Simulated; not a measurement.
## A series in volume scale on AgCl

Free energy against uniform scaling of the volume at fixed shape and fractions; periodic cell, basis, potentials, k mesh and filling as listed. The results are calculated, by an electronic-structure code.

The cell before it is scaled or strained (space group Pm-3m, No. 221):
```
cell vectors (Å)
   3.4340     0.0000     0.0000
   0.0000     3.4340     0.0000
   0.0000     0.0000     3.4340
atoms (fractions of the cell vectors)
Ag  0.00000  0.00000  0.00000
Cl  0.50000  0.50000  0.50000
```

Settings of every row: functional r2SCAN; dispersion none; potentials PAW; wave cutoff 600 eV; density cutoff 2400 eV; k mesh 6x6x6; k shift 0x0x0; occupations fixed; smearing width 0 eV; spin none.

Limits: the cell comes from a prototype or a list of computed structures and needn't be the stable phase.

| row | volume scale | V (Å³/atom) | energy above lowest point (meV/atom) |
| --- | --- | --- | --- |
| 1 | 0.94 | 19.033 | ? |
| 2 | 0.96 | 19.438 | 0 |
| 3 | 0.98 | 19.843 | 0.5 |
| 4 | 1 | 20.247 | 3.8 |
| 5 | 1.02 | 20.652 | 9.4 |
| 6 | 1.04 | 21.057 | 17.2 |
| 7 | 1.06 | 21.462 | 26.8 |

Question: what energy above lowest point should row 1 give?

Worked fit of energy above lowest point. Take u = (V_r/V)^(2/3) − 1 with V_r = 20.45 Å³ an atom, which is twice the finite (Eulerian) strain; such expansions in the strain, on which the Birch-Murnaghan equation of state is built, carry the rest volume and the bulk modulus. The shown rows have u = 0.03441, 0.02029, 0.00667, -0.00653, -0.01931, -0.03169. Least squares give energy above lowest point = 6.32 − 425.6 × u + 7001 × u² meV/atom; a straight line predicts inner rows, each left out in turn, worse (root mean square 2.9 against 0.062 meV/atom). The rows lie off it by 0.0, -0.1, 0.0, 0.0, 0.1, 0.0. Its lowest point lies at u = 0.0304, or V = 19.55 Å³ an atom, and the curvature there gives the bulk modulus at fixed shape and fractions, B = (4/9)(1 + u)² E″(u)/V = 54.1 GPa. The withheld row has u = 0.04904, so the fit gives 6.32 − 425.6 × (0.04904) + 7001 × (0.04904)² = 2.3 meV/atom.

The calculation gave 2.6 meV/atom. The fit lies 0.3 meV/atom (12 % of the value, 1.1 % of the column's range) below it; its largest miss of a shown row is 0.1 meV/atom. This row lies beyond the range of the fit.

Run times: 7 timed runs behind this (inputs of 2 atoms) took 2.2 to 2.3 s of wall time each (median 2.2 s), on one thread of Arm Neoverse V2. The hosts were shared, so the times are rough. The program was a development build.
